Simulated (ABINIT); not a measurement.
The system is NiPt.

```
Pt Ni
1.0
     2.70994    0.00000    0.00000
     0.00000    2.70994    0.00000
     0.00000    0.00000    3.57832
Pt Ni
1 1
Direct
  0.00000 0.00000 0.00000
  0.50000 0.50000 0.50000
```

The cell comes from a database or a generator and needn't be the stable form of this composition.

```yaml
Program: ABINIT 10.8.3 (patched build)
Task: relaxation of cell and atoms
Functional: LDA
Potentials_or_basis: JTH PAW LDA v2.0
Cutoff: 1116 eV
k_mesh: 6 × 6 × 5
Occupations: fermi-dirac, width 0.05 eV
Spin: collinear spin, ferromagnetic start
Starting_moments: "[0.0, 1.0] μB"
```

At the start: pressure -11.9 GPa; volume 13.14 Å³/atom.

Task: How do energy, volume and symmetry change on relaxing?

Result: Over 7 steps the energy falls by 25.5 meV/atom and the volume is 12.49 Å³/atom (-4.9 %); space group P4/mmm (No. 123, to 0.05 Å); moment 0.48 μB per cell.

The path:
```
step  energy change (eV)  largest force (eV/Å)  pressure (GPa)  volume (Å³)
   1              0.0000                0.0000          -11.95        26.28
   2             -0.0470                0.0000           -3.55        25.33
   3             -0.0508                0.0000            0.33        24.96
   4             -0.0509                0.0000           -0.01        24.99
   5             -0.0509                0.0000           -0.06        24.99
   6             -0.0509                0.0000           -0.08        24.99
   7             -0.0509                0.0000           -0.03        24.98
```

Final structure:
```
Pt Ni
1.0
     2.66567    0.00000    0.00000
     0.00000    2.66567    0.00000
     0.00000    0.00000    3.51570
Pt Ni
1 1
Direct
  0.00000 0.00000 0.00000
  0.50000 0.50000 0.50000
```

Caveat: the k mesh is coarse (spacing up to 0.39 Å⁻¹), so the values aren't converged; small starting moments can end in a higher magnetic state in this program; the atomic spheres overlap.

The LDA cell relaxation behind this (2 atoms in its input) needed 5.7 min (wall time) on 4 MPI ranks of Intel Xeon Platinum 8375C (Ice Lake). Command: `mpirun --bind-to none -np 4 abinit run.abi > log 2>&1`. The host was shared with other jobs, which can slow a run.
